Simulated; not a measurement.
# ZrIr, one cell by several methods

```
Zr Ir
1.0
     3.31800    0.00000    0.00000
     0.00000    3.31800    0.00000
     0.00000    0.00000    3.31800
Zr Ir
1 1
Direct
  0.50000 0.50000 0.50000
  0.00000 0.00000 0.00000
```

Atoms are numbered in the order listed.

The cell is COD entry 1523583, as deposited and not checked against the literature; nothing was relaxed.

Spin polarisation is left out, and whether a magnetic state lies lower isn't shown here.

No spin–orbit coupling, which matters for the heavy atoms here.

Methods: DFT, PBE, PAW with the program's default frozen-core files, scalar-relativistic; DFT, PBE, all-electron PAW with datasets made for the crystal, scalar-relativistic; DFT, PBE, all-electron LAPW, scalar-relativistic.

For PAW: a Γ-centred 10×10×10 k mesh, Fermi–Dirac smearing of 0.05 eV, cutoff 420 eV, no spin polarisation. The crystal-made all-electron datasets (AE datasets) take a cutoff of 260 eV at this cell. LAPW targets a basis error of 0.25 meV/atom. The runs share mesh, smearing and spin set-up. Plane-wave (PAW) pressures include the program's estimate of the Pulay term.

Stress and pressure are positive in compression.

Levels count from the Fermi level.

| quantity | PAW | AE datasets | LAPW |
| --- | --- | --- | --- |
| pressure (GPa) | -2.15 | -2.16 | -2.16 |
| highest filled level at X (eV) | -0.188 | -0.188 | -0.188 |
| lowest empty level at X (eV) | 0.514 | 0.515 | 0.515 |
| highest filled level at Γ (eV) | -2.403 | -2.403 | -2.403 |
| lowest empty level at Γ (eV) | 1.270 | 1.270 | 1.270 |

PAW's pressure differs from the LAPW value by about 0.01 GPa or less.

Time and hardware: 3 timed runs behind this (inputs of 2 atoms) needed 14 to 41 s of wall time each, on one thread (processor not recorded). The program was a development build.
